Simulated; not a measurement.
Input and command of a calculation (plane waves; scalar-relativistic PAW potentials unless the input names others):

```yaml
crystal:
  lattice:
    - [-4.50616554, 0.0, 0.0]
    - [0.0, -4.50616554, 0.0]
    - [0.0, 0.0, 13.19764598]
  atoms:
    - { symbol: Al, position: [0.0, 0.0, 0.7857107703] }
    - { symbol: Al, position: [0.0, 0.0, 0.3046535424] }
    - { symbol: In, position: [0.5, 0.5, 0.0641249285] }
    - { symbol: In, position: [0.5, 0.5, 0.5451821564] }
    - { symbol: Sb, position: [0.0, 0.5, 0.8979728683] }
    - { symbol: Sb, position: [0.0, 0.5, 0.4169156404] }
    - { symbol: Sb, position: [0.5, 0.0, 0.1923914445] }
    - { symbol: Sb, position: [0.5, 0.0, 0.6734486724] }
basis:
  ecutwfc: 420
kpoints:
  mp_grid: { grid: [7, 7, 3] }
hamiltonian:
  xc: lda
scf:
  occupations: { method: gaussian, width: 0.03 }
  lower_state_search: "off"
output:
  forces: true
  eigenvalues: true
  stress: true
```

```bash
dft run input.yaml --threads 2 --pin off --max-ram 5120MiB --backend cpu --events-out ev --progress --plain --runs-dir out
```

Abridged log:
```
Pseudopotentials: kind: paw
Pseudopotential: Al, paw, valence charge 3, recommended cutoff 420 eV (normal)
Pseudopotential: In, paw, valence charge 13, recommended cutoff 420 eV (normal)
Pseudopotential: Sb, paw, valence charge 15, recommended cutoff 420 eV (normal)
Functional definition: SPW92
Crystal: 8 atoms, lattice volume = 267.985 Å³
Basis set: ecut = 420 eV, 5269 PW (Γ)
Bands: 56, of which v1, the nominal top of the filled ones, is band 46 counted from 1 (45 counted from 0)
Symmetry: 4 space group operations
Space group: Pmm2 (ITA 25), of the structure as read, at distance tolerance 6.4e-5 Å
k-points: 32 of 147 (time reversal used)
Initial density: superposition of atomic densities (neutral atoms: chi_scale 0, normalization atom), corrected by the library's trained network
Initial wavefunctions: pseudopotential atomic-orbital guess
Functional: x = slater, c = lda
SCF iter   1: F=—  HF=-37283.620953 eV  |F-HF|=—  |Δ(HF+E_count)|=         —  Δρ=6.11e-3  dr2=7.39e-2  ethr=1.77e-3  ⟨swp⟩=7.2  Hψ=7761  notcnv=0  defer=3
SCF iter   2: F=—  HF=-37283.625708 eV  |F-HF|=—  |Δ(HF+E_count)|=   4.76e-3  Δρ=3.30e-3  dr2=1.26e-1  ethr=8.04e-5  ⟨swp⟩=3.3  Hψ=3940  notcnv=0  defer=134
SCF iter   3: F=—  HF=-37283.607410 eV  |F-HF|=—  |Δ(HF+E_count)|=   1.83e-2  Δρ=1.26e-3  dr2=5.64e-2  ethr=8.04e-5  ⟨swp⟩=4.1  Hψ=3551  notcnv=0  defer=134
SCF iter   4: F=—  HF=-37283.599656 eV  |F-HF|=—  |Δ(HF+E_count)|=   7.75e-3  Δρ=3.92e-4  dr2=2.37e-3  ethr=6.13e-5  ⟨swp⟩=2.3  Hψ=2087  notcnv=0  defer=134
SCF iter   5: F=—  HF=-37283.599221 eV  |F-HF|=—  |Δ(HF+E_count)|=   4.35e-4  Δρ=7.76e-5  dr2=1.24e-4  ethr=2.58e-6  ⟨swp⟩=2.1  Hψ=2139  notcnv=0  defer=134
SCF iter   6: F=—  HF=-37283.599207 eV  |F-HF|=—  |Δ(HF+E_count)|=   1.34e-5  Δρ=1.80e-5  dr2=3.22e-6  ethr=1.34e-7  ⟨swp⟩=2.3  Hψ=2256  notcnv=0  defer=134
SCF iter   7: F=—  HF=-37283.599179 eV  |F-HF|=—  |Δ(HF+E_count)|=   2.82e-5  Δρ=8.22e-6  dr2=2.08e-7  ethr=3.50e-9  ⟨swp⟩=2.0  Hψ=2187  notcnv=0  defer=134
SCF iter   8: F=-37283.599179 eV  HF=-37283.599179 eV  |F-HF|=7.08e-8  |Δ(HF+E_count)|=   1.49e-8  Δρ=2.93e-6  dr2=8.60e-8  ethr=1.09e-10  ⟨swp⟩=12.0  Hψ=8509  notcnv=0
SCF 1 converged in 8 iterations: F = -37283.599179 eV  dr2 = 8.60e-8
SCF converged after 8 iterations
Free energy (F): -37283.599179 eV
Harris-Foulkes:  -37283.599179 eV  (|F-HF|=7.08e-8)
Internal energy: -37283.598912 eV  (E = F + TS)
E sigma→0 (E₀):  -37283.599046 eV
Entropy (-TS):   -0.000267 eV (-0.033 meV/atom)
Fermi energy:    6.227131 eV
--- Forces (eV/Å), atoms counted from 1 ---
  atom   1  Al     0.00000000     0.00000000     0.25567686
  atom   2  Al     0.00000000     0.00000000     0.07352608
  atom   3  In     0.00000000     0.00000000    -1.42443007
  atom   4  In     0.00000000     0.00000000     0.06637642
  atom   5  Sb     0.00000000     0.00000000     1.35364855
  atom   6  Sb     0.00000000     0.00000000    -0.01280377
  atom   7  Sb     0.00000000     0.00000000    -0.17808488
  atom   8  Sb     0.00000000     0.00000000    -0.13395125
--- Stress (GPa, compression-positive) ---
       -2.792384       0.000000       0.000000
        0.000000      -2.018757       0.000000
        0.000000       0.000000      -4.071425
  P = ⅓ Tr σ = -2.9609 GPa (-29.609 kbar)
```

Apart from outputs and empty bands, the input differs from a reference run on usual settings in scf.lower_state_search: not typed → "off". The reference, at the same geometry (not necessarily relaxed), gave pressure -2.96 GPa, largest force 1.424 eV/Å, gap on the mesh 0.03 eV. This run converged in 8 SCF iterations (reference: 8) with an energy at zero smearing within 0.01 meV/atom of the reference's, pressure -2.96 GPa, largest force 1.424 eV/Å, gap on the mesh 0.03 eV.

Time: 11 s on 2 threads of Intel(R) Xeon(R) 6975P-C (Granite Rapids), with other jobs on the host, peak memory 0.74 GiB.